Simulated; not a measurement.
The system is TiAs.

```
CELL_PARAMETERS angstrom
3.68019 0.00000 0.00000
-1.84009 3.18714 0.00000
0.00000 0.00000 6.02367
ATOMIC_POSITIONS crystal
As 0.33333 0.66667 0.25000
As 0.66667 0.33333 0.75000
Ti 0.00000 0.00000 0.00000
Ti 0.00000 0.00000 0.50000
```

The cell is a database's computed one.

Base run:

* Program: an electronic-structure code
* Functional: PBEsol
* Potentials or basis: all-electron LAPW, scalar-relativistic
* Cutoff: 244 eV
* Density cutoff: 976 eV
* Basis error allowed: 0.002 eV/atom
* k mesh: 8 × 8 × 5
* Occupations: fermi-dirac, width 0.05 eV
* Spin: no spin polarisation
* Hubbard terms: Ti d U = 2 eV

Its results: band gap on the k mesh none (metal or under the smearing width); pressure -1.6 GPa.

Q: After a change of settings the same cell gave: band gap on the k mesh none (metal or under the smearing width); pressure 6.3 GPa. Which change was it?
A. hubbard terms from Ti d U = 2 eV to Ti d U = 4 eV
B. hubbard terms from Ti d U = 2 eV to Ti d U = 6 eV
C. basis error allowed from 0.002 eV/atom to 0.001 eV/atom; hubbard terms from Ti d U = 2 eV to none

A: B.

Caveats: U is the effective U less J, on atomic orbitals that reach past the spheres; U without spin polarisation on a metal has little footing; the U is typed as a test and isn't derived for this compound.

Not every run made on this cell is shown here.

Timing: 11 timed runs behind this (inputs of 4 atoms) needed 12 to 53 s of wall time each (median 19 s), on 2 threads of various Arm Neoverse and Intel Xeon processors. For example: PBEsol single point, 12 s; PBEsol band structure (5 runs), 16 to 53 s each. The times give a sense of scale, and aren't a controlled comparison. The hosts were shared, so the times are rough. The program was a development build.
